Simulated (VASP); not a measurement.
AlAs, 2 atoms in the cell. Symmetry: Fm-3m, No. 225, cubic system. Conventional cell: a = 5.337 Å, b = 5.337 Å, c = 5.337 Å, α = 90.00°, β = 90.00°, γ = 90.00°. Around Al (site symmetry m-3m) lie 6 As at 2.67 Å. As (site symmetry m-3m) has 6 Al at 2.67 Å as nearest neighbours. Measurements of this composition are mostly on another form, of space group No. 216. The cell isn't the ideal one: strained and moved within the space group.

| Quantity | Value |
| --- | --- |
| Program | VASP 6.6.1 |
| Task | single point |
| Functional | PBE |
| Potentials or basis | VASP PAW PBE potentials, release 64 (Al, As) |
| Cutoff | 520 eV |
| k mesh | 14 × 14 × 14 |
| Occupations | gaussian, width 0.1 eV |
| Spin | no spin polarisation |
| Dipole correction | no |
| Further INCAR settings | ALGO = Normal; EDIFF = 1e-07; NBANDS = 11 |

Potentials or basis: VASP PAW PBE potentials, release 64 (Al, As).

The run is started by

```sh
$ cat potpaw_PBE.64/Al/POTCAR potpaw_PBE.64/As/POTCAR > POTCAR
$ mpirun -np 1 vasp_std > vasp.out
```

Hardware: 1 thread of AMD EPYC 9R45 (Zen 5), on a shared host.

Q: Estimate the wall time of this run.

A: Run time: 20 s on 1 thread of AMD EPYC 9R45 (Zen 5), with other jobs on the host, peak memory 0.15 GiB. Counts: scf iterations 12, k points 104.
